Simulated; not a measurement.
A (100) slab of YAu (Pm-3m (No. 221)), 8 planes, outer planes Au (top) and Y (bottom), with 8 atoms (Y4Au4) in a surface cell of A = 12.600 Å², as cut from the bulk:

```
CELL_PARAMETERS angstrom
3.54970 0.00000 0.00000
0.00000 3.54970 0.00000
0.00000 0.00000 27.42394
ATOMIC_POSITIONS crystal
Y 0.50000 0.50000 0.27348
Au 0.00000 0.00000 0.33820
Y 0.50000 0.50000 0.40292
Au 0.00000 0.00000 0.46764
Y 0.50000 0.50000 0.53236
Au 0.00000 0.00000 0.59708
Y 0.50000 0.50000 0.66180
Au 0.00000 0.00000 0.72652
```

Method: DFT PBEsol, scalar-relativistic, plane waves, PAW. Plane waves to 420 eV, a k mesh through Γ of 10×10×1 on the computed 8-atom cell and Gaussian smearing (0.10 eV); no spin polarisation. A dipole correction removes the field between periodic images along c.

Against the same 8 atoms in the bulk, the slab as cut lies 2.529 eV higher and the relaxed slab 2.317 eV higher.

(1) Work out the surface energy before and after relaxation.

(2) What is the ideal work of this cut, per area?

Results:

(1) The slab has two faces, so γ = (E_slab − N·E_bulk)/(2A), the mean of both. As cut: 2.529/(2 × 12.600) = 0.1004 eV/Å², and 1 eV/Å² = 16.02 J/m², so γ = 1.61 J/m². Relaxed: 2.317/(2 × 12.600) = 0.0919 eV/Å² = 1.47 J/m². Relaxation recovers 8 % of the cost of cutting.

(2) Griffith's ideal work is 2γ: 3.22 J/m² if the new faces stay rigid, 2.95 J/m² if they relax. One thickness was run, 8 planes, so γ can still shift with it.

Wall-clock times, where recorded: PBEsol cell relaxation (2 atoms), 12 s on one thread of Arm Neoverse V2; PBEsol single point (2 runs, 2 to 8 atoms), 2.3 to 48 s each on one thread (processor not recorded); PBEsol relaxation (8 atoms), 5.4 min on one thread (processor not recorded). Each time covers all that its run computed. Some hosts were shared, so the times are rough. The program was a development build.
